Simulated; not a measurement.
Input and command of a calculation (plane waves; scalar-relativistic PAW potentials unless the input names others):

```yaml
crystal:
  lattice:
    - [0.0, 3.0224572772, 3.0224572772]
    - [3.0224572772, 0.0, 3.0224572772]
    - [3.0224572772, 3.0224572772, 0.0]
  atoms:
    - { symbol: Ba, position: [0.0, 0.0, 0.0] }
    - { symbol: F, position: [0.25, 0.25, 0.25] }
    - { symbol: F, position: [0.75, 0.75, 0.75] }
basis:
  ecutwfc: 420
kpoints:
  mp_grid: { grid: [6, 6, 6] }
hamiltonian:
  xc: lda
  hubbard: { sites: [{ species: F, l: p, u_eff: 20.0 }] }
scf:
  occupations: { method: gaussian, width: 0.02 }
  max_iter: 75
output:
  forces: true
  eigenvalues: true
  stress: true
```

```bash
dft run input.yaml --threads 1 --pin off --max-ram 1228MiB --backend cpu --events-out ev --progress --plain --runs-dir out
```

Abridged log:
```
Basis set: ecut = 420 eV, 1067 PW (Γ)
Bands: 16, of which v1, the nominal top of the filled ones, is band 12 counted from 1 (11 counted from 0)
Symmetry: 48 space group operations
k-points: 16 of 216
SCF iter   1: F=—  HF=-7369.686681 eV  |F-HF|=—  |Δ(HF+E_count)|=         —  Δρ=8.50e-2  dr2=3.91e0  ethr=3.10e-3  ⟨swp⟩=9.7  Hψ=2070  notcnv=0
SCF iter   2: F=—  HF=-7370.318832 eV  |F-HF|=—  |Δ(HF+E_count)|=   6.32e-1  Δρ=3.93e-2  dr2=6.33e-1  ethr=3.10e-3  ⟨swp⟩=5.0  Hψ=801  notcnv=0
SCF iter   3: F=—  HF=-7370.792914 eV  |F-HF|=—  |Δ(HF+E_count)|=   4.74e-1  Δρ=1.18e-2  dr2=4.92e-2  ethr=2.64e-3  ⟨swp⟩=2.5  Hψ=678  notcnv=0
SCF iter   4: F=—  HF=-7370.964846 eV  |F-HF|=—  |Δ(HF+E_count)|=   1.72e-1  Δρ=7.88e-4  dr2=3.17e-4  ethr=2.05e-4  ⟨swp⟩=3.1  Hψ=602  notcnv=0
SCF iter   5: F=—  HF=-7370.966145 eV  |F-HF|=—  |Δ(HF+E_count)|=   1.30e-3  Δρ=1.83e-4  dr2=1.08e-5  ethr=1.32e-6  ⟨swp⟩=2.7  Hψ=484  notcnv=0
SCF iter   6: F=—  HF=-7370.966142 eV  |F-HF|=—  |Δ(HF+E_count)|=   2.77e-6  Δρ=3.06e-5  dr2=4.88e-7  ethr=4.50e-8  ⟨swp⟩=2.7  Hψ=457  notcnv=0
SCF iter   7: F=-7370.966142 eV  HF=-7370.966142 eV  |F-HF|=3.62e-9  |Δ(HF+E_count)|=   1.43e-7  Δρ=3.52e-6  dr2=5.29e-9  ethr=4.17e-10  ⟨swp⟩=7.2  Hψ=1553  notcnv=0
SCF 1 converged in 7 iterations: F = -7370.966142 eV  dr2 = 5.29e-9
SCF converged after 7 iterations
Free energy (F): -7370.966142 eV
Harris-Foulkes:  -7370.966142 eV  (|F-HF|=3.62e-9)
Internal energy: -7370.966142 eV  (E = F + TS)
E sigma→0 (E₀):  -7370.966142 eV
Fermi energy:    4.095831 eV
--- Forces (eV/Å), atoms counted from 1 ---
  atom   1  Ba     0.00000000     0.00000000     0.00000000
  atom   2  F      0.00000000     0.00000000     0.00000000
  atom   3  F      0.00000000     0.00000000     0.00000000
--- Stress (GPa, compression-positive) ---
        0.429266       0.000000       0.000000
        0.000000       0.429266       0.000000
        0.000000       0.000000       0.429266
  P = ⅓ Tr σ = 0.4293 GPa (4.293 kbar)
Occupation matrices written to <dir>
```

Q: Find the fault.

A: The fault is an enormous or negative U (hamiltonian.hubbard: not typed → {"sites": [{"species": "F", "l": "p", "u_eff": 20.0}]}, the first being the value of the sound run). Setting it back cures it. The run converged all the same, with an energy at zero smearing 795 meV/atom above the reference's (the Hamiltonian itself differs), pressure 0.43 GPa, largest force 0.000 eV/Å, gap on the mesh 12.63 eV, so convergence alone doesn't show that an input is right. A reference run on usual settings, whose relaxation ended at this geometry, converged, and the end of its own relaxation has pressure -0.02 GPa, largest force 0.000 eV/Å, gap on the mesh 6.81 eV.

It took 3.4 s on 1 thread of Arm Neoverse N1 (shared host), peak memory 0.31 GiB.